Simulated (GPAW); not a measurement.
Here is a GPAW 26.7.0 calculation.

File run.py:

```python
from ase import Atoms
from ase.filters import FrechetCellFilter
from ase.io import write
from ase.optimize import BFGS
from ase.units import GPa
from gpaw import GPAW, PW, setup_paths

setup_paths.insert(0, '.')

atoms = Atoms(['Ge', 'Mg', 'Mg', 'Mg', 'Mg', 'Mg'],
              cell=[[0.0, 4.096763, 4.096763],
                    [4.096763, 0.0, 4.096763],
                    [4.096763, 4.096763, 0.0]],
              scaled_positions=[[0.0, 0.0, 0.0],
                                [0.625165, 0.124505, 0.625165],
                                [0.625165, 0.625165, 0.124505],
                                [0.625165, 0.625165, 0.625165],
                                [0.124505, 0.625165, 0.625165],
                                [0.25, 0.25, 0.25]],
              pbc=True)

calc = GPAW(mode=PW(800),
            xc='PBEsol',
            kpts={'size': (4, 4, 4), 'gamma': True},
            occupations={'name': 'fermi-dirac', 'width': 0.05},
            nbands=44,
            convergence={'density': 1e-05, 'forces': 0.0001},
            maxiter=150,
            txt='gpaw.txt')
atoms.calc = calc
opt = BFGS(FrechetCellFilter(atoms, scalar_pressure=5 * GPa), trajectory='relax.traj', logfile='-')
done = opt.run(fmax=0.02, steps=60)
calc.write('gs.gpw')
write('result.traj', atoms)
print('Converged:', done)
print('Cell:', atoms.cell.cellpar().round(4))
print('Volume:', round(atoms.get_volume(), 4))
print(atoms.get_scaled_positions().round(5))
```

Potentials or basis: PAW data sets generated in the run's folder for this functional, pw.

Launch:

```console
$ gpaw-setup -f PBEsol Ge Mg
$ OMP_NUM_THREADS=1 python run.py
```

Task: What does it give for the relaxed cell?

Result: a = 5.559 Å, b = 5.559 Å, c = 5.559 Å, α = 60.00°, β = 60.00°, γ = 60.00°.

Task: Estimate the space group after relaxing (to 0.05 Å).

Result: F-43m (No. 216).

Task: Estimate the band gap on the k mesh.

Result: None (metal or under the smearing width).

Forces in eV/Å, atoms in the order of the input:
```
Ge   0.000  0.000  0.000
Mg   0.005 -0.005  0.005
Mg   0.005  0.005 -0.005
Mg  -0.005 -0.005 -0.005
Mg  -0.005  0.005  0.005
Mg   0.000  0.000  0.000
```

Caveat: the real-space grid changes only in steps as the cell moves.

Timing: the PBEsol cell relaxation behind this (6 atoms in its input) took 3.8 min of wall time on one thread of Arm Neoverse V2. The host was shared with other jobs, which can slow a run.
